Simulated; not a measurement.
# CSO: the effect of functional

Crystal: CSO.

```
CELL_PARAMETERS angstrom
2.56557 -3.57883 0.00000
2.56557 3.57883 0.00000
-0.91841 0.00000 4.08565
ATOMIC_POSITIONS crystal
S 0.31168 0.31168 0.99850
O 0.78374 0.78374 0.43643
C 0.58039 0.58039 0.24835
```

The cell comes from a database or a generator and needn't be the stable form of this composition.

The cell isn't the ideal one: volume scaled by 0.96.

Alike in all runs:

| Quantity | Value |
| --- | --- |
| Program | unnamed code |
| Task | single point |
| Potentials or basis | all-electron LAPW, scalar-relativistic |
| Basis error allowed | 0.002 eV/atom |
| k mesh | 7 × 7 × 7 |
| Occupations | fermi-dirac, width 0.05 eV |
| Spin | no spin polarisation |

| functional | cutoff | gap on the mesh (eV) | pressure (GPa) | largest force (eV/Å) |
| --- | --- | --- | --- | --- |
| LDA | 811 eV (chosen from the basis error) | 4.87 | 0.3 | 0.96 |
| PBEsol | 808 eV (chosen from the basis error) | ? | ? | ? |
| r2SCAN | 807 eV (chosen from the basis error) | 5.47 | 0.9 | 1.05 |

Task: What does the run with functional PBEsol give?

Result: gap on the mesh 5.00 eV; pressure 2.0 GPa; largest force 1.24 eV/Å.

Caveats: an odd mesh through Γ misses points on the zone boundary, where band edges often lie; forces of over 1 eV/Å show positions far from the minimum, so gaps and moduli don't describe the material at rest (some runs).

Wall times with 3 atoms in the input: LDA single point, 2.3 min on 2 threads of Arm Neoverse V2; PBEsol single point, 2.3 min on 2 threads of Arm Neoverse V1; r2SCAN single point, 2.6 min on 2 threads of Arm Neoverse V2. The times give a sense of scale, and aren't a controlled comparison. The hosts were shared, so the times are rough. The program was a development build.
